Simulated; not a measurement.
Set up this calculation, as the native input.

* Task: single point
* Functional: HSE06 form with a typed share of exact exchange
* Potentials or basis: built-in PAW
* Cutoff: 420 eV (not typed: the program's choice for these potentials)
* k mesh: 5 × 5 × 5
* Occupations: fermi-dirac, width 0.05 eV
* Spin: no spin polarisation
* Screening (1/Å): 0.2
* Share of exact exchange: 0.05

The system is LiO.

```
Li O
1.0
     2.53812    0.00000    0.00000
     0.00000    2.53812    0.00000
     0.00000    0.00000    2.53812
Li O
1 1
Direct
  0.48935 0.54891 0.46859
  0.01065 0.95109 0.03141
```

The cell comes from a database or a generator and needn't be the stable form of this composition.

The cell isn't the ideal one: atom 1 moved 0.30 Å.

One way to write it, as run:

input.yaml

```yaml
crystal:
  lattice:
    - [2.538121, 0.0, 0.0]
    - [0.0, 2.538121, 0.0]
    - [0.0, 0.0, 2.538121]
  atoms:
    - { symbol: Li, position: [0.4893516, 0.54891388, 0.46858795] }
    - { symbol: O, position: [0.0106484, 0.95108612, 0.03141205] }
hamiltonian:
  xc: { exchange: pbe, correlation: pbe, exx: { coeff: 0.05, omega: 0.2 } }
  pseudopotentials: { kind: paw }
kpoints:
  mp_grid: { grid: [5, 5, 5] }
scf:
  occupations: { method: fermi_dirac, width: 0.05 }
output:
  forces: true
  stress: true
  eigenvalues: true
```

Potentials or basis: built-in PAW.

Launch:

```console
$ dft run input.yaml --threads 2 --pin off --max-ram 5632MiB --backend cpu --events-out ev --progress --plain --runs-dir out
```

It gave:

```yaml
Pressure: -3.6 GPa
Largest_force: 0.470 eV/Å
Band_gap_on_the_k_mesh: none (metal or under the smearing width)
```

Caveat: the k mesh is coarse (spacing up to 0.50 Å⁻¹), so the values aren't converged, least of all with exact exchange; the pressure holds a Pulay correction of +0.7 GPa for the finite cutoff; an odd number of electrons without spin polarisation forces a metal; a magnetic or distorted state may lie lower; the PAW data sets come from PBE, with cores solved anew for the run's functional, which leaves a small shift of forces and pressure; the thresholds are loose for stress.

Wall time 8.4 s on 2 threads of Arm Neoverse V1, on a shared host, peak memory 0.49 GiB.
